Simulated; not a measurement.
**GaSb (F-43m), random displacements**

Computed with DFT PBE, scalar-relativistic, plane waves, PAW. Settings: plane waves to 420 eV, k-mesh 8×8×8 (Γ-centred), Gaussian smearing 0.15 eV. No spin polarisation. Energies are free energies at this smearing, counted from the undisturbed cell; pressure is positive in compression.

The starting cell (as given, not relaxed at this level):

```
Ga Sb
1.0
     6.11800    0.00000    0.00000
     0.00000   -6.11800    0.00000
     0.00000    0.00000   -6.11800
Ga Sb
4 4
Cartesian
  0.0000 -3.0590 -3.0590
  3.0590 0.0000 -3.0590
  3.0590 -3.0590 0.0000
  0.0000 0.0000 0.0000
  4.5885 -4.5885 -4.5885
  1.5295 -1.5295 -4.5885
  1.5295 -4.5885 -1.5295
  4.5885 -1.5295 -1.5295
```

The atoms are displaced (Å, in the unstrained cell):

| atom | ux | uy | uz |
| --- | --- | --- | --- |
| Ga1 | 0.076 | -0.044 | -0.004 |
| Ga2 | -0.016 | 0.131 | -0.181 |
| Ga3 | 0.057 | -0.153 | 0.145 |
| Ga4 | 0.102 | -0.027 | -0.003 |
| Sb5 | -0.047 | -0.084 | -0.037 |
| Sb6 | -0.046 | 0.119 | 0.080 |
| Sb7 | 0.080 | 0.084 | -0.029 |
| Sb8 | -0.205 | -0.027 | 0.029 |

The cell is not strained.

**Question.** What are the energy change, the stress and the forces?

**Answer.** ΔE = 116.0 meV/atom; stress (xx, yy, zz, yz, xz, xy; compression positive) (3.52, 3.33, 3.50, -2.45, 0.99, 0.28) GPa.
```
atom Fx (eV/Å) Fy Fz
 Ga1      -1.34   0.68   0.22
 Ga2      -0.45  -0.98   2.01
 Ga3      -1.15   1.80  -0.71
 Ga4      -0.97   0.07  -1.20
 Sb5       2.62   0.38   0.07
 Sb6       0.34  -1.44  -0.45
 Sb7      -0.19  -0.71   0.40
 Sb8       1.16   0.20  -0.34
```

Cost: 1 run of about 3.4 core-minutes, on Intel Xeon 6975P-C (Granite Rapids) (shared hosts).